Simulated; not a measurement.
ScTe: levels along high-symmetry lines

```
CELL_PARAMETERS angstrom
4.12200 0.00000 0.00000
-2.06100 3.56976 0.00000
0.00000 0.00000 6.73500
ATOMIC_POSITIONS crystal
Sc 0.00000 0.00000 0.00000
Sc 0.00000 0.00000 0.50000
Te 0.33333 0.66667 0.25000
Te 0.66667 0.33333 0.75000
```

Atoms are numbered in the order listed.

The cell is COD entry 9008917, as deposited and not checked against the literature; nothing was relaxed. It is an old determination, and later ones may differ.

No spin–orbit coupling, which matters for the heavy atoms here.

All numbers below come from an electronic-structure code, DFT, PBE, all-electron LAPW, scalar-relativistic.

Numerical set-up: a Γ-centred 10×10×6 k mesh, Fermi–Dirac smearing of 0.03 eV, basis error target 0.5 meV/atom, no spin polarisation.

Points in fractions of the reciprocal vectors of this cell: Γ (0, 0, 0), M (0.5, 0, 0), K (0.333, 0.333, 0), A (0, 0, 0.5), L (0.5, 0, 0.5), H (0.333, 0.333, 0.5). The path joins them by straight lines in the order Γ–M–K–Γ–A–L–H–A–L; legs that retrace an earlier one aren't tabulated. Energies are in eV from the Fermi level.

Question: Metal or insulator at this level of theory?

Answer: No gap opens: metallic or semimetallic.

Question: Tabulate bands 33 to 38, counted from the lowest band of the run, along the path.

Answer: 
```
k (1/Å)  point  band 33  band 34  band 35  band 36  band 37  band 38
   0.00      Γ    -1.57    -1.57    -1.05    -0.03    -0.03     0.12
   0.13           -1.81    -1.75    -0.95     0.07     0.16     0.17
   0.25           -2.24    -2.11    -0.91     0.23     0.28     0.56
   0.38           -2.70    -2.48    -0.95     0.42     0.48     0.88
   0.50           -3.12    -2.79    -1.05     0.67     0.72     0.84
   0.63           -3.51    -3.02    -1.19     0.72     0.94     0.95
   0.75           -3.61    -3.16    -1.30     0.58     1.11     1.15
   0.88      M    -3.62    -3.20    -1.35     0.52     1.16     1.23
   0.95           -3.62    -3.33    -1.23     0.53     1.17     1.22
   1.03           -3.65    -3.64    -0.95     0.57     1.16     1.19
   1.10           -4.02    -3.68    -0.62     0.63     1.09     1.13
   1.17           -4.10    -3.72    -0.30     0.71     1.00     1.05
   1.24           -4.07    -3.75    -0.02     0.81     0.92     0.95
   1.32           -4.07    -3.78     0.19     0.84     0.86     0.93
   1.39      K    -4.12    -3.79     0.28     0.81     0.81     1.07
   1.53           -3.94    -3.74     0.05     0.78     0.96     1.04
   1.68           -3.68    -3.57    -0.29     0.79     0.90     1.13
   1.82           -3.33    -3.27    -0.58     0.80     0.90     0.91
   1.97           -2.89    -2.84    -0.75     0.60     0.70     0.87
   2.11           -2.38    -2.32    -0.85     0.34     0.44     0.53
   2.26           -1.87    -1.81    -0.93     0.13     0.17     0.19
   2.40      Γ    -1.57    -1.57    -1.05    -0.03    -0.03     0.12
   2.47           -1.64    -1.64    -0.92    -0.01    -0.01     0.18
   2.54           -1.81    -1.81    -0.72     0.02     0.02     0.36
   2.60           -2.02    -2.02    -0.51     0.08     0.08     0.56
   2.67           -2.26    -2.26    -0.29     0.16     0.16     0.69
   2.74           -2.49    -2.49    -0.05     0.26     0.26     0.69
   2.80           -2.71    -2.71     0.20     0.38     0.38     0.61
   2.87      A    -2.91    -2.91     0.48     0.48     0.50     0.50
   3.00           -2.94    -2.94     0.41     0.41     0.51     0.51
   3.12           -3.01    -3.01     0.20     0.20     0.54     0.54
   3.25           -3.11    -3.11    -0.06    -0.06     0.64     0.64
   3.37           -3.22    -3.22    -0.26    -0.26     0.80     0.80
   3.50           -3.32    -3.32    -0.36    -0.36     1.02     1.02
   3.63           -3.39    -3.39    -0.38    -0.38     1.26     1.26
   3.75      L    -3.41    -3.41    -0.38    -0.38     1.38     1.38
   3.82           -3.45    -3.45    -0.34    -0.34     1.37     1.37
   3.90           -3.50    -3.50    -0.25    -0.25     1.35     1.35
   3.97           -3.53    -3.53    -0.12    -0.12     1.29     1.29
   4.04           -3.54    -3.54     0.01     0.01     1.15     1.15
   4.11           -3.55    -3.55     0.14     0.14     1.03     1.03
   4.19           -3.56    -3.56     0.24     0.24     0.93     0.93
   4.26      H    -3.56    -3.56     0.28     0.28     0.90     0.90
   4.40           -3.55    -3.55     0.17     0.17     0.96     0.96
   4.55           -3.52    -3.52     0.03     0.03     0.82     0.82
   4.69           -3.48    -3.48    -0.03    -0.03     0.58     0.58
   4.84           -3.31    -3.31     0.04     0.04     0.44     0.44
   4.98           -3.07    -3.07     0.22     0.22     0.43     0.43
   5.13           -2.95    -2.95     0.41     0.41     0.48     0.48
   5.28      A    -2.91    -2.91     0.48     0.48     0.50     0.50
```

The run behind this (4 atoms in its input) took 2.5 min (wall time) on one thread (processor not recorded). Launch command: `dft run input.yaml --threads 1 --pin off --max-ram 3072MiB --backend cpu --events-out ev --progress --plain --runs-dir out`. The program was a development build.
